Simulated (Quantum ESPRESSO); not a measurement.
# HgS (F-43m) in Quantum ESPRESSO: notebook

The runs below take HgS through band structure, with PBE.

All numbers are computed with Quantum ESPRESSO 7.5; they aren't measurements. Logs are shortened: lines on timing, memory, paths and dates and some standing lists are left out, and cuts for length are marked.

### Step 1. The structure

The structure is cubic, space group F-43m (No. 216). The conventional cell has a = 5.852 Å, b = 5.852 Å, c = 5.852 Å, α = 90.00°, β = 90.00°, γ = 90.00°. Around Hg (site symmetry -43m) lie 4 S at 2.53 Å. Around S (site symmetry -43m) lie 4 Hg at 2.53 Å.

Measurements of this composition are mostly on another form, of space group No. 152.

### Step 2. Band structure, PBE

The input, pw.in:

```
&CONTROL
  calculation = 'scf'
  prefix = 'pwscf'
  outdir = './tmp'
  pseudo_dir = './pseudo'
  tprnfor = .true.
  tstress = .true.
  disk_io = 'low'
/
&SYSTEM
  ibrav = 0
  nat = 2
  ntyp = 2
  ecutwfc = 90
  nbnd = 20
  occupations = 'smearing'
  smearing = 'fd'
  degauss = 0.00367493
/
&ELECTRONS
  conv_thr = 4d-10
  electron_maxstep = 120
  mixing_beta = 0.5
/
ATOMIC_SPECIES
Hg   200.5920 Hg.upf
S     32.0600 S.upf
CELL_PARAMETERS angstrom
   0.0000000000    2.9258500000    2.9258500000
   2.9258500000    0.0000000000    2.9258500000
   2.9258500000    2.9258500000    0.0000000000
ATOMIC_POSITIONS crystal
Hg     0.0000000000    0.0000000000    0.0000000000
S      0.7500000000    0.7500000000    0.7500000000
K_POINTS automatic
8 8 8 0 0 0
```

The input, pp_density.in:

```
&INPUTPP
  prefix = 'pwscf'
  outdir = './tmp'
  filplot = 'density.dat'
  plot_num = 0
/
&PLOT
  nfile = 1
  filepp(1) = 'density.dat'
  iflag = 3
  output_format = 6
  fileout = 'density.cube'
/
```

The input, pp_potential.in:

```
&INPUTPP
  prefix = 'pwscf'
  outdir = './tmp'
  filplot = 'potential.dat'
  plot_num = 11
/
&PLOT
  nfile = 1
  filepp(1) = 'potential.dat'
  iflag = 3
  output_format = 6
  fileout = 'potential.cube'
/
```

The input, pp_elf.in:

```
&INPUTPP
  prefix = 'pwscf'
  outdir = './tmp'
  filplot = 'elf.dat'
  plot_num = 8
/
&PLOT
  nfile = 1
  filepp(1) = 'elf.dat'
  iflag = 3
  output_format = 6
  fileout = 'elf.cube'
/
```

The input, bands.in:

```
&CONTROL
  calculation = 'bands'
  prefix = 'pwscf'
  outdir = './tmp'
  pseudo_dir = './pseudo'
  disk_io = 'low'
  verbosity = 'high'
/
&SYSTEM
  ibrav = 0
  nat = 2
  ntyp = 2
  ecutwfc = 90
  nbnd = 20
  occupations = 'smearing'
  smearing = 'fd'
  degauss = 0.00367493
/
&ELECTRONS
  conv_thr = 1d-08
  electron_maxstep = 120
  mixing_beta = 0.5
  diago_full_acc = .true.
  startingwfc = 'random'
/
ATOMIC_SPECIES
Hg   200.5920 Hg.upf
S     32.0600 S.upf
CELL_PARAMETERS angstrom
   0.0000000000    2.9258500000    2.9258500000
   2.9258500000    0.0000000000    2.9258500000
   2.9258500000    2.9258500000    0.0000000000
ATOMIC_POSITIONS crystal
Hg     0.0000000000    0.0000000000    0.0000000000
S      0.7500000000    0.7500000000    0.7500000000
K_POINTS crystal
60
 0.0000000000  0.0000000000  0.0000000000 1
 0.0625000000  0.0000000000  0.0625000000 1
 0.1250000000  0.0000000000  0.1250000000 1
 0.1875000000  0.0000000000  0.1875000000 1
 0.2500000000  0.0000000000  0.2500000000 1
 0.3125000000  0.0000000000  0.3125000000 1
 0.3750000000  0.0000000000  0.3750000000 1
 0.4375000000  0.0000000000  0.4375000000 1
 0.5000000000  0.0000000000  0.5000000000 1
 0.5000000000  0.0625000000  0.5625000000 1
 0.5000000000  0.1250000000  0.6250000000 1
 0.5000000000  0.1875000000  0.6875000000 1
 0.5000000000  0.2500000000  0.7500000000 1
 0.4375000000  0.3125000000  0.7500000000 1
 0.3750000000  0.3750000000  0.7500000000 1
 0.3375000000  0.3375000000  0.6750000000 1
 0.3000000000  0.3000000000  0.6000000000 1
 0.2625000000  0.2625000000  0.5250000000 1
 0.2250000000  0.2250000000  0.4500000000 1
 0.1875000000  0.1875000000  0.3750000000 1
 0.1500000000  0.1500000000  0.3000000000 1
 0.1125000000  0.1125000000  0.2250000000 1
 0.0750000000  0.0750000000  0.1500000000 1
 0.0375000000  0.0375000000  0.0750000000 1
 0.0000000000  0.0000000000  0.0000000000 1
 0.0625000000  0.0625000000  0.0625000000 1
 0.1250000000  0.1250000000  0.1250000000 1
 0.1875000000  0.1875000000  0.1875000000 1
 0.2500000000  0.2500000000  0.2500000000 1
 0.3125000000  0.3125000000  0.3125000000 1
 0.3750000000  0.3750000000  0.3750000000 1
 0.4375000000  0.4375000000  0.4375000000 1
 0.5000000000  0.5000000000  0.5000000000 1
 0.5250000000  0.4500000000  0.5250000000 1
 0.5500000000  0.4000000000  0.5500000000 1
 0.5750000000  0.3500000000  0.5750000000 1
 0.6000000000  0.3000000000  0.6000000000 1
 0.6250000000  0.2500000000  0.6250000000 1
 0.5833333333  0.2500000000  0.6666666667 1
 0.5416666667  0.2500000000  0.7083333333 1
 0.5000000000  0.2500000000  0.7500000000 1
 0.5000000000  0.2857142857  0.7142857143 1
 0.5000000000  0.3214285714  0.6785714286 1
 0.5000000000  0.3571428571  0.6428571429 1
 0.5000000000  0.3928571429  0.6071428571 1
 0.5000000000  0.4285714286  0.5714285714 1
 0.5000000000  0.4642857143  0.5357142857 1
 0.5000000000  0.5000000000  0.5000000000 1
 0.4821428571  0.4821428571  0.5357142857 1
 0.4642857143  0.4642857143  0.5714285714 1
 0.4464285714  0.4464285714  0.6071428571 1
 0.4285714286  0.4285714286  0.6428571429 1
 0.4107142857  0.4107142857  0.6785714286 1
 0.3928571429  0.3928571429  0.7142857143 1
 0.3750000000  0.3750000000  0.7500000000 1
 0.6250000000  0.2500000000  0.6250000000 1
 0.5937500000  0.1875000000  0.5937500000 1
 0.5625000000  0.1250000000  0.5625000000 1
 0.5312500000  0.0625000000  0.5312500000 1
 0.5000000000  0.0000000000  0.5000000000 1
```

Potentials or basis: PseudoDojo 0.4 SR PBE stringent.

Launch:

```console
OMP_NUM_THREADS=1 pw.x -in pw.in > pw.out
OMP_NUM_THREADS=1 pp.x -in pp_density.in > pp_density.out
OMP_NUM_THREADS=1 pp.x -in pp_potential.in > pp_potential.out
OMP_NUM_THREADS=1 pp.x -in pp_elf.in > pp_elf.out
OMP_NUM_THREADS=1 pw.x -in bands.in > bands.out
```

pw.out:

```text
This program is part of the open-source Quantum ESPRESSO suite
     for quantum simulation of materials; please cite
[... 9 lines left out ...]
     --------------------
     sticks:   dense  smooth     PW     G-vecs:    dense   smooth      PW
     Sum        1519    1519    433                39189    39189    5985

     Using Slab Decomposition

     bravais-lattice index     =            0
     lattice parameter (alat)  =       7.8193  a.u.
     unit-cell volume          =     338.0514 (a.u.)^3
     number of atoms/cell      =            2
     number of atomic types    =            2
     number of electrons       =        26.00
     number of Kohn-Sham states=           20
     kinetic-energy cutoff     =      90.0000  Ry
     charge density cutoff     =     360.0000  Ry
     scf convergence threshold =      4.0E-10
     mixing beta               =       0.5000
     number of iterations used =            8  plain     mixing
     Exchange-correlation= PBE
                           (   1   4   3   4   0   0   0)

     celldm(1)=   7.819265  celldm(2)=   0.000000  celldm(3)=   0.000000
     celldm(4)=   0.000000  celldm(5)=   0.000000  celldm(6)=   0.000000

     crystal axes: (cart. coord. in units of alat)
               a(1) = (   0.000000   0.707107   0.707107 )
               a(2) = (   0.707107   0.000000   0.707107 )
               a(3) = (   0.707107   0.707107   0.000000 )

     reciprocal axes: (cart. coord. in units 2 pi/alat)
               b(1) = ( -0.707107  0.707107  0.707107 )
               b(2) = (  0.707107 -0.707107  0.707107 )
               b(3) = (  0.707107  0.707107 -0.707107 )

     PseudoPot. # 1 for Hg read from file:
     Hg.upf
     Pseudo is Norm-conserving + core correction, Zval = 20.0
     Generated using ONCVPSP code by D. R. Hamann
     Using radial grid of 1262 points,  7 beta functions with:
                l(1) =   0
                l(2) =   0
                l(3) =   1
                l(4) =   1
                l(5) =   2
                l(6) =   2
                l(7) =   3

     PseudoPot. # 2 for S  read from file:
     S.upf
     Pseudo is Norm-conserving + core correction, Zval =  6.0
     Generated using ONCVPSP code by D. R. Hamann
     Using radial grid of 1148 points,  6 beta functions with:
                l(1) =   0
                l(2) =   0
                l(3) =   1
                l(4) =   1
                l(5) =   2
                l(6) =   2

     atomic species   valence    mass     pseudopotential
     Hg               20.00   200.59200     Hg( 1.00)
     S                 6.00    32.06000     S ( 1.00)

     24 Sym. Ops. (no inversion) found

   Cartesian axes

     site n.     atom                  positions (alat units)
         1        Hg     tau(   1) = (   0.0000000   0.0000000   0.0000000  )
         2        S      tau(   2) = (   1.0606602   1.0606602   1.0606602  )

     number of k points=    29  Fermi-Dirac smearing, width (Ry)=  0.0037
                       cart. coord. in units 2pi/alat
        k(    1) = (   0.0000000   0.0000000   0.0000000), wk =   0.0039062
        k(    2) = (   0.0883883   0.0883883  -0.0883883), wk =   0.0312500
        k(    3) = (   0.1767767   0.1767767  -0.1767767), wk =   0.0312500
        k(    4) = (   0.2651650   0.2651650  -0.2651650), wk =   0.0312500
        k(    5) = (  -0.3535534  -0.3535534   0.3535534), wk =   0.0156250
        k(    6) = (   0.1767767   0.0000000   0.0000000), wk =   0.0234375
[... 21 lines left out ...]
        k(   28) = (  -0.7071068   0.1767767  -0.0000000), wk =   0.0468750
        k(   29) = (  -0.7071068   0.3535534   0.0000000), wk =   0.0234375

     Dense  grid:    39189 G-vectors     FFT dimensions: (  48,  48,  48)

     Initial potential from superposition of free atoms

     starting charge      25.9999, renormalised to      26.0000
     Starting wfcs are   14 randomized atomic wfcs +    6 random wfcs

     Self-consistent Calculation

     iteration #  1     ecut=    90.00 Ry     beta= 0.50
     Davidson diagonalization with overlap
     ethr =  1.00E-02,  avg # of iterations =  5.7

     Threshold (ethr) on eigenvalues was too large:
     Diagonalizing with lowered threshold

     Davidson diagonalization with overlap
     ethr =  4.07E-04,  avg # of iterations =  2.3

     total energy              =    -353.94176902 Ry
     estimated scf accuracy    <       0.10551432 Ry

     iteration #  2     ecut=    90.00 Ry     beta= 0.50
     Davidson diagonalization with overlap
     ethr =  4.06E-04,  avg # of iterations =  2.1
[... 36 lines left out ...]
     total energy              =    -353.97459080 Ry
     estimated scf accuracy    <          3.5E-09 Ry

     iteration #  8     ecut=    90.00 Ry     beta= 0.50
     Davidson diagonalization with overlap
     ethr =  1.34E-11,  avg # of iterations =  2.0

     End of self-consistent calculation

          k = 0.0000 0.0000 0.0000 (  4909 PWs)   bands (ev):

  -106.0467 -54.3934 -54.3934 -54.3934  -4.9085   1.2820   1.2820   1.2820
     2.1957   2.1957   7.9240   8.3747   8.3747   8.3747  14.3786  14.3786
    14.3786  18.3411  19.8304  19.8304

          k = 0.0884 0.0884-0.0884 (  4876 PWs)   bands (ev):

  -106.0467 -54.3936 -54.3934 -54.3934  -4.8322   1.3085   1.3191   1.3191
     2.1930   2.1930   6.8772   8.2230   8.2230   9.1695  13.9911  14.5843
    14.5843  19.2407  19.2407  19.2515
[... 103 lines left out ...]
          k = 0.0000-0.5303 0.5303 (  4882 PWs)   bands (ev):

  -106.0467 -54.3942 -54.3939 -54.3937  -4.1984   1.5321   1.7979   1.9949
     2.2741   2.8342   3.2688   5.5004   6.4879  11.7083  13.0873  16.5015
    16.8775  17.5410  19.9876  21.7429

          k =-0.7071 0.0000 0.0000 (  4880 PWs)   bands (ev):

  -106.0467 -54.3943 -54.3938 -54.3938  -4.1814   1.4149   1.9145   1.9145
     2.3551   2.6273   3.5147   6.0407   6.0407  11.6040  11.8095  16.8874
    18.6226  18.6226  19.6280  21.1841

          k = 0.3536 0.1768 0.0000 (  4860 PWs)   bands (ev):

  -106.0467 -54.3940 -54.3937 -54.3936  -4.4995   1.3999   1.5317   1.6032
     2.1554   2.2774   5.0579   6.7272   7.4435  10.8809  13.1888  15.0003
    15.8366  17.8261  19.9022  21.4757
[... 25 lines left out ...]
          k = 0.0000-0.3536 0.5303 (  4871 PWs)   bands (ev):

  -106.0467 -54.3941 -54.3940 -54.3937  -4.2371   1.5889   1.6716   2.0859
     2.1888   2.5772   3.5662   5.5746   6.6574  11.8274  13.8293  14.7796
    16.9042  18.0695  19.8503  21.7157

          k =-0.7071 0.1768-0.0000 (  4882 PWs)   bands (ev):

  -106.0467 -54.3942 -54.3939 -54.3938  -4.1822   1.5124   1.8336   1.9434
     2.2972   2.8032   3.3664   5.7963   6.0468  11.8851  12.4918  16.5738
    16.8313  18.8055  20.4929  21.1226

          k =-0.7071 0.3536 0.0000 (  4888 PWs)   bands (ev):

  -106.0467 -54.3941 -54.3940 -54.3938  -4.1831   1.6219   1.7725   2.0662
     2.1350   2.9731   3.2203   5.5532   6.0518  12.1937  13.6793  15.1313
    16.2534  18.9917  20.9638  21.0031

     the Fermi energy is     8.4322 ev

!    total energy              =    -353.97459080 Ry
     estimated scf accuracy    <          2.6E-10 Ry
     smearing contrib. (-TS)   =      -0.00004550 Ry
     internal energy E=F+TS    =    -353.97454530 Ry

     The total energy is F=E-TS. E is the sum of the following terms:
     one-electron contribution =    -199.40535103 Ry
     hartree contribution      =     104.79266146 Ry
     xc contribution           =     -61.18473277 Ry
     ewald contribution        =    -198.17712295 Ry

     convergence has been achieved in   8 iterations

     Forces acting on atoms (cartesian axes, Ry/au):

     atom    1 type  1   force =    -0.00000000    0.00000000    0.00000000
     atom    2 type  2   force =    -0.00000000   -0.00000000   -0.00000000

     Total force =     0.000000     Total SCF correction =     0.000000

     Computing stress (Cartesian axis) and pressure

          total   stress  (Ry/bohr**3)                   (kbar)     P=       41.64
   0.00028308  -0.00000000  -0.00000000           41.64       -0.00       -0.00
  -0.00000000   0.00028308  -0.00000000           -0.00       41.64       -0.00
  -0.00000000  -0.00000000   0.00028308           -0.00       -0.00       41.64

=------------------------------------------------------------------------------=
   JOB DONE.
=------------------------------------------------------------------------------=
```

Run time: 1.7 min. Hardware: 1 thread of Arm Neoverse V2, shared host; peak memory 0.13 GiB.

What came out:

```yaml
Free_energy: -4816.0697 eV
Pressure: 4.2 GPa
Band_gap_on_the_k_mesh: none (metal or under the smearing width)
```

Levels at the corners of the path, in eV from the Fermi level:
| point | band 10 | band 11 | band 12 | band 13 | band 14 | band 15 | band 16 | band 17 |
| --- | --- | --- | --- | --- | --- | --- | --- | --- |
| Γ | -6.24 | -0.51 | -0.06 | -0.06 | -0.06 | 5.95 | 5.95 | 5.95 |
| X | -5.80 | -4.92 | -2.39 | -2.39 | 3.17 | 3.38 | 8.46 | 10.19 |
| W | -5.46 | -5.21 | -2.88 | -2.38 | 3.76 | 5.25 | 6.70 | 7.82 |
| K | -5.60 | -5.16 | -2.93 | -1.94 | 3.28 | 4.66 | 8.07 | 8.45 |
| Γ | -6.24 | -0.51 | -0.06 | -0.06 | -0.06 | 5.95 | 5.95 | 5.95 |
| L | -5.83 | -5.57 | -1.03 | -1.03 | 1.55 | 6.69 | 6.69 | 6.87 |
| U | -5.60 | -5.16 | -2.93 | -1.94 | 3.28 | 4.66 | 8.07 | 8.45 |
| W | -5.46 | -5.21 | -2.88 | -2.38 | 3.76 | 5.25 | 6.70 | 7.82 |
| L | -5.83 | -5.57 | -1.03 | -1.03 | 1.55 | 6.69 | 6.69 | 6.87 |
| K | -5.60 | -5.16 | -2.93 | -1.94 | 3.28 | 4.66 | 8.07 | 8.45 |
| U | -5.60 | -5.16 | -2.93 | -1.94 | 3.28 | 4.66 | 8.07 | 8.45 |
| X | -5.80 | -4.92 | -2.39 | -2.39 | 3.17 | 3.38 | 8.46 | 10.19 |

Caveat: spin-orbit coupling is left out, which moves the levels of the heavy elements.

### Step 3. Band structure, PBE

Edit pw.in of step 2 so:

```diff
@@ -13,3 +13,3 @@
   ntyp = 2
-  ecutwfc = 90
+  ecutwfc = 66
   nbnd = 20
```

Edit bands.in of step 2 so:

```diff
@@ -12,3 +12,3 @@
   ntyp = 2
-  ecutwfc = 90
+  ecutwfc = 66
   nbnd = 20
```

Potentials or basis: PseudoDojo 0.4.1 SR PBE standard.

Launch:

```console
OMP_NUM_THREADS=1 pw.x -in pw.in > pw.out
OMP_NUM_THREADS=1 pw.x -in bands.in > bands.out
```

It took 79 s on 1 thread of Arm Neoverse V2, shared host; peak memory 0.1 GiB.

Results (log left out):

- Free energy: -4834.5375 eV
- Pressure: 4.1 GPa
- Band gap on the k mesh: none (metal or under the smearing width)

Levels at the corners of the path, in eV from the Fermi level:
```tsv
point	band 11	band 12	band 13	band 14	band 15	band 16
Γ	-0.51	-0.06	-0.06	-0.06	5.95	5.95
X	-4.92	-2.39	-2.39	3.17	3.38	8.46
W	-5.21	-2.88	-2.38	3.76	5.25	6.70
K	-5.16	-2.93	-1.94	3.28	4.66	8.07
Γ	-0.51	-0.06	-0.06	-0.06	5.95	5.95
L	-5.57	-1.03	-1.03	1.54	6.69	6.69
U	-5.16	-2.93	-1.94	3.28	4.66	8.07
W	-5.21	-2.88	-2.38	3.76	5.25	6.70
L	-5.57	-1.03	-1.03	1.54	6.69	6.69
K	-5.16	-2.93	-1.94	3.28	4.66	8.07
U	-5.16	-2.93	-1.94	3.28	4.66	8.07
X	-4.92	-2.39	-2.39	3.17	3.38	8.46
```

Caveat: spin-orbit coupling is left out, which moves the levels of the heavy elements.

### Step 4. Band structure, PBE

Edit pw.in of step 3 so:

```diff
@@ -13,3 +13,3 @@
   ntyp = 2
-  ecutwfc = 66
+  ecutwfc = 90
   nbnd = 20
```

Edit bands.in of step 3 so:

```diff
@@ -12,3 +12,3 @@
   ntyp = 2
-  ecutwfc = 66
+  ecutwfc = 90
   nbnd = 20
```

Potentials or basis: PseudoDojo 0.5 SR PBE standard.

Launch:

```console
OMP_NUM_THREADS=1 pw.x -in pw.in > pw.out
OMP_NUM_THREADS=1 pw.x -in bands.in > bands.out
```

Run time: 1.7 min. Hardware: 1 thread of Arm Neoverse V2, shared host; peak memory 0.13 GiB.

The run converged. Its results:

- Free energy: -4833.6363 eV
- Pressure: 4.2 GPa
- Band gap on the k mesh: none (metal or under the smearing width)

Levels at the corners of the path, in eV from the Fermi level:
| point | band 10 | band 11 | band 12 | band 13 | band 14 | band 15 | band 16 | band 17 |
| --- | --- | --- | --- | --- | --- | --- | --- | --- |
| Γ | -6.24 | -0.51 | -0.06 | -0.06 | -0.06 | 5.95 | 5.95 | 5.95 |
| X | -5.80 | -4.92 | -2.39 | -2.39 | 3.17 | 3.38 | 8.46 | 10.19 |
| W | -5.46 | -5.21 | -2.88 | -2.38 | 3.76 | 5.25 | 6.70 | 7.82 |
| K | -5.60 | -5.16 | -2.93 | -1.94 | 3.28 | 4.66 | 8.07 | 8.45 |
| Γ | -6.24 | -0.51 | -0.06 | -0.06 | -0.06 | 5.95 | 5.95 | 5.95 |
| L | -5.83 | -5.57 | -1.03 | -1.03 | 1.54 | 6.69 | 6.69 | 6.87 |
| U | -5.60 | -5.16 | -2.93 | -1.94 | 3.28 | 4.66 | 8.07 | 8.45 |
| W | -5.46 | -5.21 | -2.88 | -2.38 | 3.76 | 5.25 | 6.70 | 7.82 |
| L | -5.83 | -5.57 | -1.03 | -1.03 | 1.54 | 6.69 | 6.69 | 6.87 |
| K | -5.60 | -5.16 | -2.93 | -1.94 | 3.28 | 4.66 | 8.07 | 8.45 |
| U | -5.60 | -5.16 | -2.93 | -1.94 | 3.28 | 4.66 | 8.07 | 8.45 |
| X | -5.80 | -4.92 | -2.39 | -2.39 | 3.17 | 3.38 | 8.46 | 10.19 |

Caveat: spin-orbit coupling is left out, which moves the levels of the heavy elements.

(Continued in part 2 of 2.)
